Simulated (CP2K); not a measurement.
The system is CsI.

```
Cs I
1.0
     5.52262    0.00000    0.00000
     2.76131    4.78273    0.00000
     2.76131    1.59424    4.50920
Cs I
1 1
Cartesian
  0.0000 0.0000 0.0000
  5.5226 3.1885 2.2546
```

The cell comes from a database or a generator and needn't be the stable form of this composition.

Program: CP2K 2026.2. Alike in all runs: potentials or basis POTENTIAL_UZH Cs GTH-PBE-q9, I GTH-PBE-q7; TZVP-MOLOPT-PBE-GTH basis; no spin polarisation; cell as given; k mesh 6 × 6 × 6; smearing fermi-dirac 0.05 eV. Hardware: 1 thread of Arm Neoverse V1 (shared host).

Order these runs on this cell by their wall time, lowest first.
A. task band structure; level LDA; points a segment of the path (NPOINTS) 6; bands added on the path 4
B. task single point; level rev-vdW-DF2; cutoff of the non-local correlation (Ry) 300
C. task band structure; level HLE17; points a segment of the path (NPOINTS) 6; bands added on the path 4

A (21 s), B (42 s), C (94 s).

Caveats: the potentials were made for a functional far from this one (some runs).

Runs at the PBE level aren't shown here.
